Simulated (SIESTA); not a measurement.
# MnAu under changes of volume

One of the cells (16.827 Å³/atom); the others are scaled copies at fixed shape and fractional positions:

```
Au Mn
1.0
     3.18872    0.00000    0.00000
     0.00000    3.18872    0.00000
     0.00000    0.00000    3.30986
Au Mn
1 1
Direct
  0.00000 0.00000 0.00000
  0.50000 0.50000 0.50000
```

The cell comes from a database or a generator and needn't be the stable form of this composition.

| Property | Result |
| --- | --- |
| Program | SIESTA 5.4.2 |
| Functional | LDA |
| Potentials or basis | PseudoDojo 0.4 standard (LDA files) |
| Basis | DZP (energy shift 0.003 Ry; two zetas on semicore shells) |
| Grid cutoff | 800 Ry |
| Energy shift | 0.003 Ry |
| k mesh | 6 × 6 × 6 |
| Occupations | fermi-dirac, width 0.05 eV |
| Spin | collinear spin, ferromagnetic start |
| Starting moments | [0.0, 4.0] μB |

```tsv
volume (Å³/atom)	energy over the lowest point (meV/atom)	pressure (GPa)	moment (μB per cell)
15.818	0.00	-6.4	3.88
16.154	16.44	-8.9	3.92
16.491	?	?	?
16.827	61.44	-12.2	4.08
17.164	88.38	-13.8	4.14
17.500	118.76	-15.3	4.17
17.837	152.48	-16.8	4.18
```

What does the run at 16.491 Å³/atom give?

Energy over the lowest point 37.39 meV/atom; pressure -10.7 GPa; moment 4.00 μB per cell.

Worked out: A Birch-Murnaghan fit of order 3 (a polynomial in V^(-2/3)) to the other rows has no minimum within the range. It gives 37.16 meV/atom at 16.491 Å³/atom, against the run's 37.39, and -dE/dV = -10.6 GPa, against -10.7. A parabola through the other rows of the moment, of slope 0.197 μB per Å³/atom there, gives 4.02 μB, against the run's 4.00.

Energies are extrapolated to zero smearing.

Caveats: short orbitals over semicore shells can move pressures by several GPa; the basis of atomic orbitals isn't converged, which shifts pressures, moduli and gaps.

Run times: 7 timed runs behind this (LDA single point; inputs of 2 atoms) took 63 to 77 s of wall time each (median 71 s), on one thread of Intel Xeon Platinum 8488C (Sapphire Rapids). Launch command of the longest: `siesta < MnAu.fdf > MnAu.out 2>&1`. The hosts were shared, so the times are rough.
